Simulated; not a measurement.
Input for the program (plane-wave DFT), NbInSe$_{2}$:

```yaml
crystal:
  lattice:
    - [3.4598176365, 0.0, 0.0]
    - [-1.7299088183, 2.9962899657, 0.0]
    - [0.0, 0.0, 9.30756995]
  atoms:
    - { symbol: Nb, position: [0.0, 0.0, 0.5] }
    - { symbol: In, position: [0.6666666667, 0.3333333333, 0.0] }
    - { symbol: Se, position: [0.6666666667, 0.3333333333, 0.6790285] }
    - { symbol: Se, position: [0.6666666667, 0.3333333333, 0.3209715] }
total_charge: -0.5
basis:
  ecutwfc: 420
kpoints:
  mp_grid: { grid: [6, 6, 2] }
hamiltonian:
  xc: pbe
scf:
  occupations: { method: gaussian, width: 0.1 }
output:
  forces: true
  stress: true
  eigenvalues: true
  populations: true
```

Command:

```bash
dft run input.yaml --threads 1 --pin off --max-ram 1331MiB --backend cpu --events-out ev --progress --plain --runs-dir out
```

Output, shortened (HF is the Harris–Foulkes energy, dr2 the density residual in eV):

```text
Pseudopotential: Nb, paw, valence charge 13, recommended cutoff 420 eV (normal)
Pseudopotential: In, paw, valence charge 13, recommended cutoff 420 eV (normal)
Pseudopotential: Se, paw, valence charge 16, recommended cutoff 420 eV (normal)
Crystal: 4 atoms, lattice volume = 96.488 Å³
Basis set: ecut = 420 eV, 1885 PW (Γ), exchange–correlation on 48×48×128 points (8 copies of the dense FFT grid, shifted against one another)
Bands: 36, of which v1, the nominal top of the filled ones, is band 29 counted from 1 (28 counted from 0)
Symmetry: 12 space group operations
Space group: P-6m2 (ITA 187), of the structure as read, at distance tolerance 4.6e-5 Å
k-points: 14 of 72 (time reversal used)
Initial density: superposition of atomic densities (neutral atoms scaled as one to the charged cell's electrons: chi_scale 0, normalization atom), corrected by the library's trained network
SCF iter   1: HF=-21086.763374 eV  Δρ=3.15e-2  dr2=6.96e0
SCF iter   2: HF=-21086.870439 eV  Δρ=3.07e-2  dr2=9.44e0
SCF iter   3: HF=-21085.875082 eV  Δρ=6.61e-3  dr2=2.61e-1
SCF iter   4: HF=-21085.854890 eV  Δρ=3.90e-3  dr2=1.30e-1
   ...
SCF iter   8: HF=-21085.843963 eV  Δρ=5.02e-5  dr2=1.33e-5
SCF iter   9: HF=-21085.844002 eV  Δρ=1.44e-5  dr2=4.43e-7
SCF iter  10: F=-21085.844002 eV  HF=-21085.844002 eV  Δρ=4.09e-6  dr2=4.26e-8
SCF 1 converged in 10 iterations: F = -21085.844002 eV  dr2 = 4.26e-8
SCF converged after 10 iterations
Free energy (F): -21085.844002 eV
E sigma→0 (E₀):  -21085.833347 eV
Entropy (-TS):   -0.021310 eV (-5.328 meV/atom)
Fermi energy:    10.582326 eV
--- Forces (eV/Å), atoms counted from 1 ---
  atom   1  Nb     0.00000000     0.00000000     0.00000000
  atom   2  In     0.00000000     0.00000000     0.00000000
  atom   3  Se     0.00000000     0.00000000     0.02634462
  atom   4  Se     0.00000000     0.00000000    -0.02634462
--- Stress (GPa, compression-positive) ---
       -1.428524       0.000000       0.000000
        0.000000      -1.428524       0.000000
        0.000000       0.000000       1.391800
  P = ⅓ Tr σ = -0.4884 GPa (-4.884 kbar)
```

The inputs are trials, many of them unsound on purpose. Their numbers show the effect of the settings and aren't properties of the material. The charged cell sits in a uniform compensating background.

Of two timed runs behind this (PBE single point; inputs of 4 atoms), the shorter took 7.4 s of wall time and the longer 10 s, on one thread (processor not recorded). The program was a development build.
